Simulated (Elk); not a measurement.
**TmS: near-edge spectrum at the S L2,3 edge**

```
CELL_PARAMETERS angstrom
0.00000 2.70338 2.70338
2.70338 0.00000 2.70338
2.70338 2.70338 0.00000
ATOMIC_POSITIONS crystal
Tm 0.50000 0.50000 0.50000
S 0.00000 0.00000 0.00000
```

Atoms are numbered in the order listed.

Conventional cell: a = 5.407 Å, b = 5.407 Å, c = 5.407 Å, α = 90.00°, β = 90.00°, γ = 90.00°. Tm (atom 1) has 6 S at 2.70 Å as nearest neighbours. Around S (atom 2) lie 6 Tm at 2.70 Å.

Structure from Materials Project entry mp-1766 (possibly hypothetical), not relaxed further.

Semilocal functionals without a Hubbard term describe localised f shells poorly; where the shell is localised, the real material differs.

Runs of this kind can end on a higher state of the open shell or of the magnetic order, so this needn't be the ground state of the method.

The calculation used DFT, PBE, all-electron APW+lo, Dirac cores, scalar-relativistic bands with second-variational spin-orbit coupling (Elk 11.2.3 with local patches).


The S 2p shell is put among the bands by a local orbital, and Im ε is summed over dipole transitions between independent particles: no core hole and no many-body shifts, Lorentzian width 0.27 eV, then smoothed by a Gaussian of σ = 0.45 eV. The mean is that of the xx, yy and zz components. Energies count from the threshold (the core level to the lowest empty state), 151 eV on the Kohn–Sham scale; measured edges lie higher. Transitions from the deeper spin–orbit partner start 1.3 eV higher, and overlap the range shown. Heights depend on the basis, and the smearing of the occupations adds weight just under the threshold. Peak positions grow less certain, by 1 to 2 eV, past some 12 eV over an onset, and fine ripples come from the finite k mesh.

(1) Where do the distinct peaks (prominence of 5 units or more within the range shown) of the orientation-averaged spectrum lie (height, with the largest as 100)?

(2) Tabulate the spectrum, scaled to 100 at the maximum of the mean.

Results:

(1) 4.8 eV (92), 10.6 eV (56), 14.5 eV (100).

(2) 
```json
{"E − threshold (eV)": "-1.4", "mean": "4"}
{"E − threshold (eV)": "-0.8", "mean": "6"}
{"E − threshold (eV)": "-0.2", "mean": "8"}
{"E − threshold (eV)": "0.4", "mean": "13"}
{"E − threshold (eV)": "1.0", "mean": "19"}
{"E − threshold (eV)": "1.6", "mean": "28"}
{"E − threshold (eV)": "2.2", "mean": "40"}
{"E − threshold (eV)": "2.8", "mean": "54"}
{"E − threshold (eV)": "3.3", "mean": "71"}
{"E − threshold (eV)": "3.9", "mean": "84"}
{"E − threshold (eV)": "4.5", "mean": "91"}
{"E − threshold (eV)": "5.1", "mean": "90"}
{"E − threshold (eV)": "5.7", "mean": "85"}
{"E − threshold (eV)": "6.3", "mean": "82"}
{"E − threshold (eV)": "6.9", "mean": "72"}
{"E − threshold (eV)": "7.5", "mean": "61"}
{"E − threshold (eV)": "8.1", "mean": "51"}
{"E − threshold (eV)": "8.7", "mean": "45"}
{"E − threshold (eV)": "9.3", "mean": "47"}
{"E − threshold (eV)": "9.9", "mean": "52"}
{"E − threshold (eV)": "10.5", "mean": "56"}
{"E − threshold (eV)": "11.1", "mean": "55"}
{"E − threshold (eV)": "11.6", "mean": "52"}
{"E − threshold (eV)": "12.2", "mean": "50"}
{"E − threshold (eV)": "12.8", "mean": "60"}
{"E − threshold (eV)": "13.4", "mean": "77"}
{"E − threshold (eV)": "14.0", "mean": "93"}
{"E − threshold (eV)": "14.6", "mean": "100"}
{"E − threshold (eV)": "15.2", "mean": "89"}
{"E − threshold (eV)": "15.8", "mean": "77"}
{"E − threshold (eV)": "16.4", "mean": "70"}
{"E − threshold (eV)": "17.0", "mean": "64"}
{"E − threshold (eV)": "17.6", "mean": "61"}
```

Timing: the Elk run behind this (2 atoms in its input) took 16 min of wall time on one thread (processor not recorded).
